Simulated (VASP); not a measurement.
Crystal: BaC2.

```
CELL_PARAMETERS angstrom
-2.20352 2.20352 3.63449
2.20352 -2.20352 3.63449
2.20352 2.20352 -3.63449
ATOMIC_POSITIONS crystal
Ba 0.00000 0.00000 0.00000
C 0.41299 0.41299 0.00000
C 0.58701 0.58701 0.00000
```

The cell comes from a database or a generator and needn't be the stable form of this composition.

```yaml
Program: VASP 6.6.1
Task: relaxation of cell and atoms
Functional: LDA
Potentials_or_basis: VASP PAW LDA potentials, release 64 (Ba_sv, C)
Cutoff: 600 eV
k_mesh: 9 × 9 × 9
Occupations: fermi-dirac, width 0.05 eV
Spin: no spin polarisation
```

At the start: pressure -3.7 GPa; volume 23.53 Å³/atom.

**Question.** How do energy, volume and symmetry change on relaxing?

**Answer.** Over 20 steps the energy falls by 19.7 meV/atom and the volume is 21.75 Å³/atom (-7.6 %); space group I4/mmm (No. 139, to 0.05 Å).

Step by step:
```csv
step,energy change (eV),largest force (eV/Å),pressure (GPa),volume (Å³)
1,0.0000,0.5426,-3.69,70.59
2,0.2584,8.2085,7.47,65.20
3,-0.0187,0.8603,-1.83,69.41
4,-0.0577,0.3267,-0.17,65.26
5,-0.0579,0.2525,-0.30,65.52
6,-0.0525,0.8580,1.47,64.53
7,-0.0584,0.0050,0.09,65.29
8,-0.0590,0.0359,0.10,65.19
9,-0.0591,0.0567,0.10,65.12
10,-0.0590,0.1814,0.24,65.18
11,-0.0592,0.0195,0.14,65.14
12,-0.0592,0.0097,-0.01,65.27
13,-0.0592,0.0067,0.01,65.26
14,-0.0592,0.0057,0.01,65.25
15,-0.0592,0.0067,0.07,65.20
16,-0.0592,0.0050,0.03,65.25
17,-0.0592,0.0168,0.03,65.27
18,-0.0592,0.0156,0.02,65.27
19,-0.0592,0.0110,0.01,65.26
20,-0.0592,0.0020,0.02,65.26
```

Final structure:
```xyz
3
Lattice="-2.1372 2.1372 3.5718 2.1372 -2.1372 3.5718 2.1372 2.1372 -3.5718" Properties=species:S:1:pos:R:3 pbc="T T T"
Ba    0.0000    0.0000    0.0000
C     0.0000    0.0000    2.9446
C     0.0000    0.0000    4.1990
```

The LDA cell relaxation behind this (3 atoms in its input) took 4.8 min on one MPI rank of Intel Xeon 6975P-C (Granite Rapids). Command: `mpirun -np 1 vasp_std > vasp.out`. The host was shared, so the time is rough.
